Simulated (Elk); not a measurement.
# Doping YGa$_{2}$ through the nuclear charge of Ga

The nuclei carry fractional charges, and the cell as many electrons: an alchemical model of alloying.

The cell is held:

```
cell (Å)
  4.2170 0.0000 0.0000
  -2.1085 3.6520 0.0000
  0.0000 0.0000 4.1110
atom  nuclear charge  fractional position
  1  39.00  0.0000 0.0000 0.0000
  2  31.00  0.3333 0.6667 0.5000
  3  31.00  0.6667 0.3333 0.5000
```

The cell is entry 1523117 of the Crystallography Open Database, unrelaxed.

Computed with Elk 11.2.3 (with local patches); functional PBE, scalar-relativistic. Settings: a Γ-centred 9×9×8 k mesh, Fermi–Dirac smearing of 0.054 eV, R·Kmax = 7.5, lmax = 8, sphere radii Y 2.36, Ga 2.18 bohr, no spin polarisation. Methods: all-electron APW+lo with Dirac cores.

Elk's basis wasn't converged run by run.

Atoms 2, 3 change charge, and the electrons follow. A fractional atom takes the basis of the next heavier element. The Y 3d5/2 level counts as depth below the Fermi level (valence top where gapped). N(EF) comes from the interpolated density of states, gaps from the mesh and a band path.

```csv
charges,gap (eV),"N(EF), interpolated DOS (states/eV/atom)","sphere electrons − Z, atom 2",interstitial electrons,Y 3d5/2 (eV)
30.85 (Zn–Ga),0.00,0.53,?,6.010,144.85
31.00 (Ga),0.00,0.44,-1.704,6.086,144.91
31.05 (Ga–Ge),0.00,0.42,-1.719,6.112,144.95
31.49 (Ga–Ge),0.00,0.21,-1.831,6.311,145.26
host + 0.98 e on a uniform background,0.00,0.11,-1.616,6.708,145.44
```

Question: Give the missing entry: row "30.85 (Zn–Ga)", column "sphere electrons − Z, atom 2".

Answer: -1.662.

Question: One more run of the series gave gap (eV) = 0.00, N(EF), interpolated DOS (states/eV/atom) = 0.47, sphere electrons − Z, atom 2 = -1.690, interstitial electrons = 6.060, Y 3d5/2 (eV) = 144.88. Which charges did it have?

Answer: 30.95 (Zn–Ga). Other candidates weren't computed, and some may come near.

Question: Test the rigid-band picture on the row 31.05 (Ga–Ge).

Answer: It adds 0.10 electrons a cell. With a mean N(EF) of 1.30 states/eV a cell, rigid bands would move the Fermi level by +0.08 eV. The Y 3d5/2 level deepens by +0.04 eV. The two needn't agree, since the added charge also shifts the potential at the watched atom.

Cost: 6 timed runs behind this (inputs of 3 atoms) took 51 to 53 s of wall time each (median 52 s), on one thread of Arm Neoverse V2. Launch command: `OMP_NUM_THREADS=1 elk`. The machines were shared with other jobs.
